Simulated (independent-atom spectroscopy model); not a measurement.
k-ratios are calculated against notional pure-element standards by Monte Carlo with 8000 tracks; absorption is included, secondary fluorescence is not, and H to Be give no line.

**Question.** At 20 keV and take-off angle 40° a compound of density 4.094 g/cm³ gives the k-ratios Cs Lα 0.342, Re Lα 0.240, Cl Kα 0.252. It holds only these elements. What is its simplest formula?

**Answer.** The composition follows by iterating the matrix correction: Cs₂ReCl₆, with mass fractions Cs 40.0 %, Re 28.0 %, Cl 32.0 %. The matrix corrections, mass fraction over k-ratio, are Cs 1.17, Re 1.17, Cl 1.27; the escaping fractions of the generated X-rays are Cs 0.81, Re 0.95, Cl 0.63.

Run: 0.87 s of CPU time on 1 thread of Intel(R) Xeon(R) Processor @ 2.60GHz (shared host), peak memory 0.87 GiB. The time includes the standards where they had not yet been cached.
